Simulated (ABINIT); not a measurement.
The system is YN.

```
CELL_PARAMETERS angstrom
0.00000 2.43850 2.43850
2.43850 0.00000 2.43850
2.43850 2.43850 0.00000
ATOMIC_POSITIONS crystal
Y 0.00000 0.00000 0.00000
N 0.50000 0.50000 0.50000
```

Base run:

| Property | Result |
| --- | --- |
| Program | ABINIT 10.8.3 (patched build) |
| Functional | PBE |
| Potentials or basis | JTH PAW PBE v2.0 |
| Cutoff | 707 eV |
| k mesh | 9 × 9 × 9 |
| Occupations | fermi-dirac, width 0.05 eV |
| Spin | no spin polarisation |

Its results: band gap on the k mesh 0.24 eV, indirect (least direct gap 0.64 eV); pressure 2.9 GPa.

Task: After a change of settings the same cell gave: band gap on the k mesh 0.16 eV, indirect (least direct gap 0.56 eV); pressure -2.2 GPa. Which change was it?
A. functional from PBE to LDA; potentials or basis from JTH PAW PBE v2.0 to JTH PAW LDA v2.0
B. functional from PBE to r2SCAN; cutoff from 707 eV to 844 eV; fine-grid cutoff from 1306.15 eV to 1442.2 eV
C. functional from PBE to PBEsol

Result: C.

PBEsol binds more tightly than PBE, so the same cell stands under less pressure.

Caveats: the PAW data sets were made with another functional, which shifts forces and pressure a little (some runs).

Wall-clock times with 2 atoms in the input: LDA band structure, 56 s; PBE band structure, 63 s; PBEsol band structure, 66 s; r2SCAN band structure, 5.4 min. They ran on one thread of Intel Xeon Platinum 8259CL (Skylake/Cascade Lake). Launch command: `abinit run.abi > log 2>&1`. This isn't a like-for-like benchmark. The hosts were shared with other jobs, which can slow a run.
